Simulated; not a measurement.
Property card for YMn2Si2

Theory: DFT PBEsol, scalar-relativistic, plane waves, PAW.

Settings: cutoff 420 eV, Γ-centred mesh 12×12×12 on the computed 5-atom cell, Gaussian smearing of 0.10 eV; collinear spin from starting moments 0 1.86 1.86 0 0 μB.

The structure is relaxed at this level of theory with its symmetry kept. Whether it is the stable form of this composition wasn't checked.

```
Y Mn Si
1.0
    -1.92196    1.92196    5.11562
     1.92196   -1.92196    5.11562
     1.92196    1.92196   -5.11562
Y Mn Si
1 2 2
Direct
  0.00000 0.00000 0.00000
  0.75000 0.25000 0.50000
  0.25000 0.75000 0.50000
  0.37936 0.37936 0.00000
  0.62064 0.62064 0.00000
```

```json
{
  "Space group": "I4/mmm (No. 139)",
  "Volume per atom": "15.12 Å³",
  "Formation energy from the elements' standard states (uncorrected)": "-0.641 eV/atom",
  "Kohn–Sham band gap": "none (metal)",
  "Density of states at the Fermi level": "2.58 states/eV per cell",
  "Löwdin character within 0.5 eV of the Fermi level": "Mn 3d 66 %, Y 4d 17 %, Si 3p 9 %, unprojected 5 %",
  "Bulk modulus": "143 GPa",
  "Its pressure derivative": "4.7",
  "Bader charges (e)": "Y (1 in the cell) 1.56, Mn (2 in the cell) -0.04, Si (2 in the cell) -0.74",
  "Total moment": "3.37 μB per cell",
  "Site moments (μB; atoms counted from 1 over the whole cell)": "Y (atom 1) -0.05, Mn (atom 2) 1.69, Mn (atom 3) 1.69, Si (atom 4) -0.06, Si (atom 5) -0.06"
}
```

Only this magnetic start was tried.

Run times: 8 of the runs behind this (inputs of 2 to 29 atoms) took 0.85 s to 7.9 min of wall time each (median 3.9 min), on 1 to 8 threads of Arm Neoverse V1 (where recorded). Among them: PBEsol fixed-volume relaxation (3 runs), 3.8 to 4.5 min each on one thread; PBEsol cell relaxation, 7.9 min on one thread. The times give a sense of scale, and aren't a controlled comparison. Some hosts were shared, and the program was a development build.
